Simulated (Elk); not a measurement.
Set up this calculation in Elk 11.2.3 (patched build), as an ASE script.

| Quantity | Value |
| --- | --- |
| Task | equation of state |
| Functional | PBEsol |
| Dispersion | D3(BJ) |
| Potentials or basis | APW+lo converged |
| rgkmax | 10 |
| k mesh | 13 × 13 × 13 |
| Occupations | fermi-dirac, width 0.05 eV |
| Spin | no spin polarisation |
| Muffin-tin radii | Ga 2.4 bohr |
| gmaxvr | 20 |
| lmaxapw | 10 |
| lmaxo | 8 |
| nrmtscf | 1.5 |
| nxlo | 2 |
| lorbcnd | yes |
| nempty | 8 |
| epspot | 1e-06 |
| epsengy | 1e-05 |
| maxscl | 120 |
| tforce | yes |

Ga:

```
Ga
1.0
    -1.38440    1.38440    2.31122
     1.38440   -1.38440    2.31122
     1.38440    1.38440   -2.31122
Ga
1
Direct
  0.00000 0.00000 0.00000
```

This isn't the form of Ga at room conditions, which is orthorhombic.

These files were run (other wordings do the same):

run.py

```python
from ase import Atoms
from dftd3.ase import DFTD3
from dftd4.ase import DFTD4
from ase.calculators.elk import ELK, ElkProfile

atoms = Atoms(['Ga'],
              cell=[[-1.3843987196, 1.3843987196, 2.3112238365],
                    [1.3843987196, -1.3843987196, 2.3112238365],
                    [1.3843987196, 1.3843987196, -2.3112238365]],
              scaled_positions=[[0.0000000000, 0.0000000000, 0.0000000000]],
              pbc=True)
params = {
    'tasks': [[0]],
    'xctype': 22,
    'ngridk': [13, 13, 13],
    'rgkmax': 10.0,
    'gmaxvr': 20.0,
    'lmaxapw': 10,
    'lmaxo': 8,
    'nrmtscf': 1.5,
    'nxlo': 2,
    'lorbcnd': True,
    'nempty': 8,
    'epspot': 1e-06,
    'epsengy': 1e-05,
    'maxscl': 120,
    'stype': 3,
    'swidth': 0.001837466,
    'tforce': True,
}
atoms.calc = ELK(profile=ElkProfile(command="elk", sppath="./"), directory=".", **params)
print("forces (eV/A)")
print(atoms.get_forces().round(5))
print("energy (eV)", atoms.get_potential_energy())
for name, calc in [('D3', DFTD3(method='pbesol', damping='d3zero')), ('D3(BJ)', DFTD3(method='pbesol', damping='d3bj')), ('D4', DFTD4(method='pbesol'))]:
    copy = atoms.copy()
    copy.calc = calc
    print("dispersion", name, "energy (eV)", copy.get_potential_energy())
print("Fermi level (eV)", atoms.calc.get_fermi_level())
```

Potentials or basis: APW+lo converged.

The run is started by

```bash
$ OMP_NUM_THREADS=4 python run.py
```

Results of the run:

```
Equilibrium volume                        : 16.84 Å³/atom
Bulk modulus at fixed shape and positions : 73 GPa
Pressure derivative of the bulk modulus   : 5.4
```

Caveat: the cell was scaled at fixed shape and fractional positions, which overstates the stiffness of a crystal with free parameters, most of all of layers and chains.

Run time: 3.8 min on 4 threads of Arm Neoverse N1, with other jobs on the host.
